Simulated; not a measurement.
Local coordination and C_Q of 79Br

The numbers come from a DFT calculation (PBE, plane waves and PAW, scalar-relativistic, 420 eV cutoff). Q = 308.7 mb (Pyykkö 2018), I = 3/2. The cells come from the COD and the Materials Project (computed, not necessarily observed phases), with the atoms as given or relaxed (PBE, cell held). Calculated pressures reach 2 GPa in size and forces 0.2 eV/Å in them. Spin–orbit coupling is left out, which moves gradients at and beside heavy atoms (Cs, Tl) by some per cent and at some sites by far more. At most two sites a crystal are listed; metals, magnetic cells and gradients under 0.03 × 10²¹ V/m² (0.12 where the gap is under 1 eV) that symmetry doesn't force to zero are left out, and those under about 0.1 are uncertain even in sign.

| crystal | space group | first shell of Br | C_Q (MHz) | η |
| --- | --- | --- | --- | --- |
| Cs2ZnBr4 | Pnma | 1 Zn at 2.42 Å | 169 | 0.07 |
| Cs2ZnBr4 | Pnma | 1 Zn at 2.42 Å | 181 | 0.02 |
| Ca2AlH10BrO8 | P-1 | 4 H at 2.54 Å; also 12 O at 3.49–3.79 Å | -69.3 | 0.81 |
| K3B6BrO10 | R3m | 6 K at 3.30–3.32 Å | ? | ? |
| KBr | Fm-3m | 6 K at 3.30 Å | 0 | – |
| CsBr | Pm-3m | 8 Cs at 3.75 Å | ? | ? |
| TlBr | Pm-3m | 8 Tl at 3.45 Å | 0 | – |

(1) Estimate the withheld values.

Answers

(1) K3B6BrO10 (6 K at 3.30–3.32 Å): C_Q = -24.2 MHz, η = 0.00; CsBr (8 Cs at 3.75 Å): C_Q = 0 MHz, η = –.

By the number of first neighbours, |C_Q| spans 169 to 181 MHz with 1, 0 to 24 MHz with 6, values near 0 MHz with 8.

Timing: 6 timed runs behind this (inputs of 2 to 28 atoms) took 2.4 s to 6.5 min of wall time each (median 12 s), on one thread of various AMD EPYC and Intel Xeon processors. Launch command of the longest: `dft run input.yaml --threads 1 --pin off --max-ram 3072MiB --backend cpu --events-out ev --progress --plain --runs-dir out`. The hosts were shared, and the program was a development build.
